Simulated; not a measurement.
## Calculated electric field gradients for ZnF2

The cell is a Materials Project structure (computed, not necessarily an observed phase).

```xyz
12
Lattice="4.6813 0.0000 0.0000 0.0000 5.6562 0.0000 0.0000 0.0000 5.1429" Properties=species:S:1:pos:R:3 pbc="T T T"
Zn    2.3407    3.7480    3.8572
Zn    0.0000    4.7364    1.2857
Zn    2.3407    1.9083    1.2857
Zn    0.0000    0.9199    3.8572
F     3.4243    3.4586    0.4144
F     1.0836    5.0257    4.7284
F     3.5977    5.0257    2.9859
F     1.2570    3.4586    2.1570
F     3.4243    2.1976    2.9859
F     1.0836    0.6305    2.1570
F     3.5977    0.6305    0.4144
F     1.2570    2.1976    4.7284
```

Atoms are numbered from 1 in the order listed; like atoms form one site, named after its first atom.

Computed with an electronic-structure code: DFT, r2SCAN, plane waves and PAW, scalar-relativistic, 500 eV cutoff, Γ-centred 5×4×5 k-points, Fermi–Dirac smearing 0.02 eV.

C_Q = eQV_zz/h, which is 24.18 MHz for Q = 1 b and V_zz = 10²¹ V/m²; η = (V_xx − V_yy)/V_zz. Directions are in the Cartesian axes of the cell vectors above, for the atom listed; none is given where the gradient is under 0.02 or η is above 0.95.

```json
{"site": "Zn", "first atom": "1", "first shell": "6 F at 1.99–2.08 Å", "V_zz (10²¹ V/m²)": "-0.97", "η": "0.14", "direction of V_zz (x, y, z)": "-0.60 0.00 0.80"}
{"site": "F", "first atom": "5", "first shell": "3 Zn at 1.99–2.08 Å; also 1 Zn at 3.30 Å", "V_zz (10²¹ V/m²)": "-8.19", "η": "0.60", "direction of V_zz (x, y, z)": "0.71 -0.57 -0.43"}
```

At F V_zz stands upright on the plane through its three neighbours (within 1°).

With these PAW files V_zz is typically within 2 to 3 % of all-electron values, but misses above 10 % occur on Zn.

Cost: a run of the calculation behind this (12 atoms in its input) needed 47 s (wall time) on one thread of AMD EPYC 7R43 (Zen 3). The command was `dft run input.yaml --threads 1 --pin off --max-ram 2560MiB --backend cpu --events-out ev --progress --plain --runs-dir out`. The host was shared with other jobs. The program was a development build.
